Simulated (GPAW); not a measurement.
# KNbO3 (Pm-3m) in GPAW: a series of runs

One crystal, KNbO3, is run at these levels: M06-L+U, OLYP+U, PBE; tasks: single point, relaxation of cell and atoms.

Program: GPAW 26.7.0. These are calculated values, not measurements. Logs are shortened: lines on timing, memory, paths and dates and some standing lists are left out, and cuts for length are marked. The log counts tension as positive stress, the text compression.

## (1) The crystal as given

It takes space group Pm-3m (No. 221, cubic). Conventional cell: a = 4.029 Å, b = 4.029 Å, c = 4.029 Å, α = 90.00°, β = 90.00°, γ = 90.00°. Around Nb (site symmetry m-3m) lie 6 O at 2.01 Å. K (site symmetry m-3m) has 12 O at 2.85 Å as nearest neighbours. Around O (site symmetry 4/mmm) lie 2 Nb at 2.01 Å.

Measurements of this composition are mostly on another form, of space group No. 38.

## (2) Single point, M06-L+U

Contents of run.py:

```python
from ase.io import read
from gpaw import PW
from gpaw.dft import DFT

atoms = read('KNbO3.cif')

dft = DFT(atoms,
          mode=PW(800),
          xc='M06-L',
          kpts={'size': (7, 7, 7), 'gamma': True},
          occupations={'name': 'fermi-dirac', 'width': 0.05},
          setups={'Nb': '5:d,5.0'},
          nbands=-16,
          convergence={'density': 1e-05, 'energy': 1e-05},
          maxiter=150,
          txt='gpaw.txt')
print(f'Energy: {dft.calculate_energy():.6f} eV')
print('Forces (eV/A):')
print(dft.calculate_forces().round(4))
print('Stress (eV/A^3):', dft.calculate_stress().round(6))
dft.write_gpw_file('gs.gpw')
```

Contents of KNbO3.cif:

```cif
data_KNbO3
_cell_length_a 4.02918278
_cell_length_b 4.02918278
_cell_length_c 4.02918278
_cell_angle_alpha 90.00000000
_cell_angle_beta 90.00000000
_cell_angle_gamma 90.00000000
_space_group_name_H-M_alt 'P1'
_space_group_name_Hall 'P 1'
_space_group_IT_number 1
loop_
_space_group_symop_operation_xyz
'x,y,z'
loop_
_atom_site_label
_atom_site_type_symbol
_atom_site_symmetry_multiplicity
_atom_site_Wyckoff_symbol
_atom_site_fract_x
_atom_site_fract_y
_atom_site_fract_z
_atom_site_occupancy
Nb1 Nb 1 a 0.5000000000 0.5000000000 0.5000000000 1
K1 K 1 a 0.0000000000 0.0000000000 0.0000000000 1
O1 O 1 a 0.5000000000 0.5000000000 0.0000000000 1
O2 O 1 a 0.5000000000 0.0000000000 0.5000000000 1
O3 O 1 a 0.0000000000 0.5000000000 0.5000000000 1
```

Potentials or basis: GPAW PAW data sets (gpaw-data 1.2.1), other valence, pw.

The run is started by

```sh
OMP_NUM_THREADS=1 python run.py
```

gpaw.txt:

```text
Diagonalizing LCAO Hamiltonian
Converting LCAO to pw mode
   .---------.
  /|         |
 * |         |
 |O|   Nb    |
 | |         |
 | .--O------.
 |/    O    /
 K---------*

Atoms  # Å, Bohr magnetons
|   | symbol |        x |        y |        z |    initial magnetic moments |
|---|--------|----------|----------|----------|-----------------------------|
| 0 |     Nb | 2.014591 | 2.014591 | 2.014591 | ( 0.0000,  0.0000,  0.0000) |
| 1 |      K | 0.000000 | 0.000000 | 0.000000 | ( 0.0000,  0.0000,  0.0000) |
| 2 |      O | 2.014591 | 2.014591 | 0.000000 | ( 0.0000,  0.0000,  0.0000) |
| 3 |      O | 2.014591 | 0.000000 | 2.014591 | ( 0.0000,  0.0000,  0.0000) |
| 4 |      O | 0.000000 | 2.014591 | 2.014591 | ( 0.0000,  0.0000,  0.0000) |

Unit cell  # Å
| periodic |        x |        y |        z |  lengths |    angles |
|----------|----------|----------|----------|----------|-----------|
|      yes | 4.029183 | 0.000000 | 0.000000 | 4.029183 | 90.000000 |
|      yes | 0.000000 | 4.029183 | 0.000000 | 4.029183 | 90.000000 |
|      yes | 0.000000 | 0.000000 | 4.029183 | 4.029183 | 90.000000 |

Number of symmetries: 48
Symmetry operations  # r_c * U_cc + t_c -> r_c
|    | kind |            matrix            |
|----|------|------------------------------|
|  0 |  E   |  1, 0, 0,  0, 1, 0,  0, 0, 1 |
|  1 |  σ   |  1, 0, 0,  0, 1, 0,  0, 0,-1 |
|  2 |  σ   |  1, 0, 0,  0, 0, 1,  0, 1, 0 |
|  3 |  C4  |  1, 0, 0,  0, 0, 1,  0,-1, 0 |
|  4 |  C4  |  1, 0, 0,  0, 0,-1,  0, 1, 0 |
|  5 |  σ   |  1, 0, 0,  0, 0,-1,  0,-1, 0 |
|  6 |  σ   |  1, 0, 0,  0,-1, 0,  0, 0, 1 |
|  7 |  C2  |  1, 0, 0,  0,-1, 0,  0, 0,-1 |
|  8 |  σ   |  0, 1, 0,  1, 0, 0,  0, 0, 1 |
|  9 |  C2  |  0, 1, 0,  1, 0, 0,  0, 0,-1 |
| 10 |  C3  |  0, 1, 0,  0, 0, 1,  1, 0, 0 |
| 11 |  S6  |  0, 1, 0,  0, 0, 1, -1, 0, 0 |
| 12 |  S6  |  0, 1, 0,  0, 0,-1,  1, 0, 0 |
| 13 |  C3  |  0, 1, 0,  0, 0,-1, -1, 0, 0 |
| 14 |  C4  |  0, 1, 0, -1, 0, 0,  0, 0, 1 |
| 15 |  S4  |  0, 1, 0, -1, 0, 0,  0, 0,-1 |
| 16 |  C3  |  0, 0, 1,  1, 0, 0,  0, 1, 0 |
| 17 |  S6  |  0, 0, 1,  1, 0, 0,  0,-1, 0 |
| 18 |  σ   |  0, 0, 1,  0, 1, 0,  1, 0, 0 |
| 19 |  C4  |  0, 0, 1,  0, 1, 0, -1, 0, 0 |
| 20 |  C2  |  0, 0, 1,  0,-1, 0,  1, 0, 0 |
| 21 |  S4  |  0, 0, 1,  0,-1, 0, -1, 0, 0 |
| 22 |  S6  |  0, 0, 1, -1, 0, 0,  0, 1, 0 |
| 23 |  C3  |  0, 0, 1, -1, 0, 0,  0,-1, 0 |
| 24 |  S6  |  0, 0,-1,  1, 0, 0,  0, 1, 0 |
| 25 |  C3  |  0, 0,-1,  1, 0, 0,  0,-1, 0 |
| 26 |  C4  |  0, 0,-1,  0, 1, 0,  1, 0, 0 |
| 27 |  σ   |  0, 0,-1,  0, 1, 0, -1, 0, 0 |
| 28 |  S4  |  0, 0,-1,  0,-1, 0,  1, 0, 0 |
| 29 |  C2  |  0, 0,-1,  0,-1, 0, -1, 0, 0 |
| 30 |  C3  |  0, 0,-1, -1, 0, 0,  0, 1, 0 |
| 31 |  S6  |  0, 0,-1, -1, 0, 0,  0,-1, 0 |
| 32 |  C4  |  0,-1, 0,  1, 0, 0,  0, 0, 1 |
| 33 |  S4  |  0,-1, 0,  1, 0, 0,  0, 0,-1 |
| 34 |  S6  |  0,-1, 0,  0, 0, 1,  1, 0, 0 |
| 35 |  C3  |  0,-1, 0,  0, 0, 1, -1, 0, 0 |
| 36 |  C3  |  0,-1, 0,  0, 0,-1,  1, 0, 0 |
| 37 |  S6  |  0,-1, 0,  0, 0,-1, -1, 0, 0 |
| 38 |  σ   |  0,-1, 0, -1, 0, 0,  0, 0, 1 |
| 39 |  C2  |  0,-1, 0, -1, 0, 0,  0, 0,-1 |
| 40 |  σ   | -1, 0, 0,  0, 1, 0,  0, 0, 1 |
| 41 |  C2  | -1, 0, 0,  0, 1, 0,  0, 0,-1 |
| 42 |  C2  | -1, 0, 0,  0, 0, 1,  0, 1, 0 |
| 43 |  S4  | -1, 0, 0,  0, 0, 1,  0,-1, 0 |
| 44 |  S4  | -1, 0, 0,  0, 0,-1,  0, 1, 0 |
| 45 |  C2  | -1, 0, 0,  0, 0,-1,  0,-1, 0 |
| 46 |  C2  | -1, 0, 0,  0,-1, 0,  0, 0, 1 |
| 47 |  i   | -1, 0, 0,  0,-1, 0,  0, 0,-1 |

BZ-sampling:
  Number of BZ points: 343
  Number of IBZ points: 20

  Monkhorst-Pack size: [7, 7, 7]
  Monkhorst-Pack shift: [0, 0, 0]

K-points  # in reciprocal-cell coordinates
|     |                                coordinates |     weight |
|-----|--------------------------------------------|------------|
|   0 | (  0.00000000,   0.00000000,   0.00000000) | 0.00291545 |
|   1 | (  0.14285714,   0.00000000,   0.00000000) | 0.01749271 |
|   2 | (  0.14285714,   0.14285714,   0.00000000) | 0.03498542 |
|   3 | (  0.14285714,   0.14285714,   0.14285714) | 0.02332362 |
|   4 | (  0.28571429,   0.00000000,   0.00000000) | 0.01749271 |
|   5 | (  0.28571429,   0.14285714,   0.00000000) | 0.06997085 |
|   6 | (  0.28571429,   0.14285714,   0.14285714) | 0.06997085 |
|   7 | (  0.28571429,   0.28571429,   0.00000000) | 0.03498542 |
|   8 | (  0.28571429,   0.28571429,   0.14285714) | 0.06997085 |
|   9 | (  0.28571429,   0.28571429,   0.28571429) | 0.02332362 |
| ... |                                            |            |
|  19 | (  0.42857143,   0.42857143,   0.42857143) | 0.02332362 |

Plane wave coefficients: 3407
Cutoff: 800.0 eV

Spin-components: 1 (collinear spins)
Bands:           32
Projectors:      26
Spin-degeneracy: 2
Datatype:        complex128

Parallelization:
  kpt:    1
  domain: 1
  band:   1

Density:
  Valence electrons: 32.0
  Components: 1
  Grid points: [27 27 27]
  Charge: 0.0  # |e|

Potential:
  Grid points: [27 27 27]

species:
  Nb:
    name:    Niobium
    Z:       41.0
    valence: 5
    core:    36
    charge:  0.0  # [|e|]
    Hubbard: {U: 5.0,  # eV
              l: 2,
              scale: True}
    compensation charges:
      type: gauss
      rc: 0.44  # [Å]
      lmax: 2
    cutoffs:
      filter: 2.73  # [Å]
      core: 3.66  # [Å]
    projectors
    | kind |    occ | energy [eV] | rcut [Å] |
    |------|--------|-------------|----------|
    |   5s |  1.000 |      -3.980 |    1.535 |
    |   5p |  0.000 |      -1.112 |    1.535 |
    |   4d |  4.000 |      -3.041 |    1.376 |
    |    s |        |      23.232 |    1.535 |
    |    p |        |      26.100 |    1.535 |
    |    d |        |      24.171 |    1.376 |

    Using partial waves for Nb as LCAO basis

  K:
    name:    Potassium
    Z:       19.0
    valence: 9
    core:    10
    charge:  0.0  # [|e|]
    compensation charges:
      type: gauss
      rc: 0.35  # [Å]
      lmax: 2
    cutoffs:
      filter: 1.91  # [Å]
      core: 1.27  # [Å]
    projectors
    | kind |    occ | energy [eV] | rcut [Å] |
    |------|--------|-------------|----------|
    |   3s |  2.000 |     -35.338 |    1.122 |
    |   4s |  1.000 |      -2.319 |    1.122 |
    |   3p |  6.000 |     -18.813 |    1.106 |
    |    p |        |       8.398 |    1.106 |
    |    d |        |       0.000 |    0.937 |

    Using partial waves for K as LCAO basis

  O:
    name:    Oxygen
    Z:       8.0
    valence: 6
    core:    2
    charge:  0.0  # [|e|]
    compensation charges:
      type: gauss
      rc: 0.21  # [Å]
      lmax: 2
    cutoffs:
      filter: 1.17  # [Å]
      core: 0.83  # [Å]
    projectors
    | kind |    occ | energy [eV] | rcut [Å] |
    |------|--------|-------------|----------|
    |   2s |  2.000 |     -23.961 |    0.688 |
    |   2p |  4.000 |      -9.029 |    0.598 |
    |    s |        |       3.251 |    0.688 |
    |    p |        |      18.182 |    0.598 |
    |    d |        |       0.000 |    0.619 |

    Using partial waves for O as LCAO basis

Reference energy: -126410.957905  # eV

eigensolver:
  PPCG
  Converge bands: occupied
  niter=2

density mixing:
  MSR1-Mixer
  Pratt-step length: 0.05
  Maximum mixing coefficient: 0.75
  Old densities: 10
  SVD Regularization: 0.005
  Good broyden scale: 1.0
  Trust region scale: 1.0
  Backstep threshold: 4.0
  History deletion threshold: 6.0
  Fourier metric: weight=20.0, sigma=0.015

occupation numbers:
  Fermi-Dirac:
    width: 0.0500  # eV

poisson solver:
  ecut: 6400.0  # eV

xc functional:
  name: M06-L with 2 nearest neighbor stencil

convergence criteria:
- Maximum integral of absolute [dens]ity change: 1e-05 electrons / valence electron
- Maximum [total energy] change in last 3 cyles: 1e-05 eV / valence electron
- Maximum integral of absolute [eigenst]ate change: 4e-08 eV^2 / valence electron
maximum number of iterations: 150

SCF iterations
|iter     | |      energy | eigst |  dens |
|---------|-|-------------|-------|-------|
|iter:   1| |  318.711192 | +3.71 |       |
|iter:   2| |  274.500756 | +2.85 | -0.13 |
|iter:   3| |  139.790680 | +2.88 | -0.16 |
|iter:   4| |  265.535604 | +3.30 | -0.70 |
|iter:   5| |  -82.036197 | +1.87 | -0.15 |
|iter:   6| |  -70.644076 | +1.10 | -0.22 |
|iter:   7| |  -67.743402 | -0.65 | -0.44 |
|iter:   8| |  -71.860295 | -0.98 | -0.51 |
|iter:   9| |  -57.804738 | -0.74 | -0.47 |
|iter:  10| |  -55.713073 | -1.50 | -0.66 |
|iter:  11| |  -51.301127 | -0.95 | -0.76 |
|iter:  12| |  -52.741280 | -1.39 | -1.17 |
|iter:  13| |  -51.352689 | -0.76 | -0.96 |
|iter:  14| |  -50.872233 | -1.33 | -1.19 |
|iter:  15| |  -50.743068 | -2.04 | -1.84 |
|iter:  16| |  -50.741475 | -3.07 | -2.09 |
|iter:  17| |  -50.746372 | -3.35 | -2.57 |
|iter:  18| |  -50.747200 | -4.19 | -3.04 |
|iter:  19| |  -50.747978 | -3.76 | -3.33 |
|iter:  20| |  -50.748093 | -4.95 | -3.67 |
|iter:  21| |  -50.748179c| -4.91 | -4.14 |
|iter:  22| |  -50.748235c| -5.02 | -4.19 |
|iter:  23| |  -50.748250c| -5.76 | -4.54 |
|iter:  24| |  -50.748262c| -5.47 | -4.74 |
|iter:  25| |  -50.748259c| -6.34 | -4.97 |
|iter:  26| |  -50.748259c| -6.75 | -5.00c|
|iter:  27| |  -50.748259c| -8.12c| -5.90c|
SCF steps: 27
Energy contributions relative to reference atoms: (reference = -126410.957905)

Energy contributions:
  Kinetic:         -17.216293
  Coulomb:           5.849308
  Zero:              2.479336
  External:          0.000000
  Xc:              -41.860610
  Entropy:          -0.000000
  Spinorbit:         0.000000
  ----------------------------
  Free energy:     -50.748259
  Extrapolated:    -50.748259

Forces  # eV/Ang
|       x |       y |       z |
|---------|---------|---------|
| 0.00000 | 0.00000 | 0.00000 |  # Nb   0
| 0.00000 | 0.00000 | 0.00000 |  # K    1
| 0.00000 | 0.00000 | 0.00000 |  # O    2
| 0.00000 | 0.00000 | 0.00000 |  # O    3
| 0.00000 | 0.00000 | 0.00000 |  # O    4

Stress tensor  # eV/Ang^3
|         x |         y |         z |
|-----------|-----------|-----------|
| -0.093075 |  0.000000 |  0.000000 |
|  0.000000 | -0.093075 |  0.000000 |
|  0.000000 |  0.000000 | -0.093075 |

Writing to gs.gpw (mode='')

  __  _  _
 | _ |_)|_||  |
 |__||  | ||/\| - 26.7.0

Input parameters:
  mode=PW(ecut=800.0),
  convergence={'density': 1e-05, 'energy': 1e-05},
  kpts=MonkhorstPack(size=(7, 7, 7), gamma=True),
  maxiter=150,
  nbands=-16,
  occupations=Occupations(name='fermi-dirac', width=0.05),
  setups={'Nb': '5:d,5.0'},
  xc=XC(name='M06-L')
# Writing to gs.gpw (mode='')
```

Wall time 5.5 min (1 thread of Arm Neoverse V1, shared host); peak memory 0.36 GiB.

Results:

* Free energy: -50.7483 eV
* Pressure: 14.9 GPa
* Band gap on the k mesh: 2.66 eV, indirect (least direct gap 3.25 eV)

Levels at points of the mesh, in eV from the valence-band top:
```csv
k point,band 12,band 13,band 14,band 15,band 16,band 17,band 18,band 19,band 20,band 21
"(0.00, 0.00, 0.00)",-0.99,-0.99,-0.59,-0.59,-0.59,2.66,2.66,2.66,4.73,4.73
```

Caveat: the PAW data sets were made with another functional, which shifts forces and pressure a little; an odd mesh through Γ misses points on the zone boundary, where band edges often lie.

## (3) Relaxation of cell and atoms, OLYP+U

Contents of run.py:

```python
from ase.filters import FrechetCellFilter
from ase.io import read, write
from ase.optimize import LBFGS
from gpaw import GPAW, PW, setup_paths

setup_paths.insert(0, '.')

atoms = read('KNbO3.xyz')

calc = GPAW(mode=PW(800),
            xc='GGA_X_OPTX+GGA_C_LYP',
            kpts={'size': (5, 5, 5), 'gamma': True},
            occupations={'name': 'fermi-dirac', 'width': 0.1},
            setups={'Nb': ':d,6.2'},
            nbands=36,
            convergence={'density': 1e-06, 'energy': 1e-06, 'eigenstates': 1e-10},
            eigensolver='davidson',
            random=True,
            maxiter=60,
            txt='gpaw.txt')
atoms.calc = calc
opt = LBFGS(FrechetCellFilter(atoms), trajectory='relax.traj', logfile='-')
done = opt.run(fmax=0.01, steps=100)
calc.write('gs.gpw')
write('result.traj', atoms)
print('Converged:', done)
print('Cell:', atoms.cell.cellpar().round(4))
print('Volume:', round(atoms.get_volume(), 4))
print(atoms.get_scaled_positions().round(5))
```

Contents of KNbO3.xyz:

```xyz
5
Lattice="4.0291827800 0.0000000000 0.0000000000 0.0000000000 4.0291827800 0.0000000000 0.0000000000 0.0000000000 4.0291827800" Properties=species:S:1:pos:R:3 pbc="T T T"
Nb     2.0145913900      2.0145913900      2.0145913900
K      0.0000000000      0.0000000000      0.0000000000
O      2.0145913900      2.0145913900      0.0000000000
O      2.0145913900      0.0000000000      2.0145913900
O      0.0000000000      2.0145913900      2.0145913900
```

Potentials or basis: PAW data sets generated in the run's folder for this functional, pw.

The run is started by

```sh
gpaw-setup -f GGA_X_OPTX+GGA_C_LYP K Nb O
OMP_NUM_THREADS=1 python run.py
```

It took 88 s on 1 thread of Arm Neoverse V1, shared host; peak memory 0.22 GiB.

It converged, with:

| Quantity | Value |
| --- | --- |
| Free energy | -31.0406 eV |
| Relaxed volume | 13.42 Å³/atom |
| Relaxed cell | a = 4.063 Å, b = 4.063 Å, c = 4.063 Å, α = 90.00°, β = 90.00°, γ = 90.00° |
| Space group after relaxing (to 0.05 Å) | Pm-3m (No. 221) |
| Energy gained by relaxing | 5.0 meV/atom |
| Ionic steps | 3 |
| Pressure after relaxing | 0.1 GPa |
| Band gap on the k mesh | 2.71 eV, indirect (least direct gap 3.35 eV) |

Step by step:
```csv
step,energy change (eV),largest force (eV/Å),pressure (GPa),volume (Å³)
1,0.0000,0.0000,4.46,65.41
2,-0.0055,0.0000,3.90,65.62
3,-0.0248,0.0000,0.11,67.09
```

Final structure:
```cif
data_structure
_symmetry_space_group_name_H-M 'P 1'
_symmetry_Int_Tables_number 1
_cell_length_a 4.0634
_cell_length_b 4.0634
_cell_length_c 4.0634
_cell_angle_alpha 90.000
_cell_angle_beta 90.000
_cell_angle_gamma 90.000
_cell_volume 67.09
loop_
_atom_site_label
_atom_site_type_symbol
_atom_site_fract_x
_atom_site_fract_y
_atom_site_fract_z
_atom_site_occupancy
Nb1 Nb 0.50000 0.50000 0.50000 1
K1 K 0.00000 0.00000 0.00000 1
O1 O 0.50000 0.50000 0.00000 1
O2 O 0.50000 0.00000 0.50000 1
O3 O 0.00000 0.50000 0.50000 1
```

Levels at points of the mesh, in eV from the valence-band top:
```tsv
k point	band 18	band 19	band 20	band 21	band 22	band 23
(0.00, 0.00, 0.00)	-0.65	-0.65	-0.65	2.71	2.71	2.71
```

Caveat: the real-space grid changes only in steps as the cell moves; an odd mesh through Γ misses points on the zone boundary, where band edges often lie.

## (4) Single point, PBE

Contents of POSCAR:

```
KNbO3
1.0
    4.0291827800      0.0000000000      0.0000000000
    0.0000000000      4.0291827800      0.0000000000
    0.0000000000      0.0000000000      4.0291827800
Nb K O
1 1 3
Direct
    0.5000000000      0.5000000000      0.5000000000
    0.0000000000      0.0000000000      0.0000000000
    0.5000000000      0.5000000000      0.0000000000
    0.5000000000      0.0000000000      0.5000000000
    0.0000000000      0.5000000000      0.5000000000
```

Potentials or basis: GPAW PAW data sets (gpaw-data 1.2.1), pw.

The run is started by

```sh
OMP_NUM_THREADS=1 gpaw run POSCAR -p 'mode=PW(800),xc=PBE,kpts={size:(7,7,7),gamma:True},occupations={name:fermi-dirac,width:0.05},nbands=36,convergence={density:1e-05,energy:1e-05},maxiter=150,txt=gpaw.txt' --properties efs -w gs.gpw
```

Run time: 50 s. Hardware: 1 thread of Arm Neoverse V1, shared host; peak memory 0.22 GiB.

Results (log left out):

| Property | Result |
| --- | --- |
| Free energy | -39.8952 eV |
| Pressure | -1.4 GPa |
| Band gap on the k mesh | 1.56 eV, indirect (least direct gap 2.16 eV) |

Levels at points of the mesh, in eV from the valence-band top:
```
           k point  band 18  band 19  band 20  band 21  band 22  band 23
(0.00, 0.00, 0.00)    -0.60    -0.60    -0.60     1.56     1.56     1.56
```

Caveat: an odd mesh through Γ misses points on the zone boundary, where band edges often lie.

## (5) Summary

```csv
task,level,potentials or basis,U,cell,k mesh,smearing,U projector left unscaled,maxiter,data set,random start of the orbitals,eigensolver,other keys,gap on the mesh (eV),pressure (GPa)
single point,M06-L+U,"GPAW PAW data sets (gpaw-data 1.2.1), other valence, pw",Nb d U = 5 eV,as given,7 × 7 × 7,fermi-dirac 0.05 eV,no,150,Nb 5,-,-,-,2.66,14.9
relaxation of cell and atoms,OLYP+U,"PAW data sets generated in the run's folder for this functional, pw",Nb d U = 6.2 eV,relaxed,5 × 5 × 5,fermi-dirac 0.1 eV,no,60,-,yes,davidson,"several, not listed",2.71,0.1
single point,PBE,"GPAW PAW data sets (gpaw-data 1.2.1), pw",-,as given,7 × 7 × 7,fermi-dirac 0.05 eV,-,150,-,-,-,-,1.56,-1.4
```

Alike in all rows: no spin polarisation; cutoff (eV) 800.

Caveats: an odd mesh through Γ misses points on the zone boundary, where band edges often lie; the PAW data sets were made with another functional, which shifts forces and pressure a little (some runs); the real-space grid changes only in steps as the cell moves (some runs).

Total energies depend on the potentials used, so only differences within one code and one set of settings carry meaning.
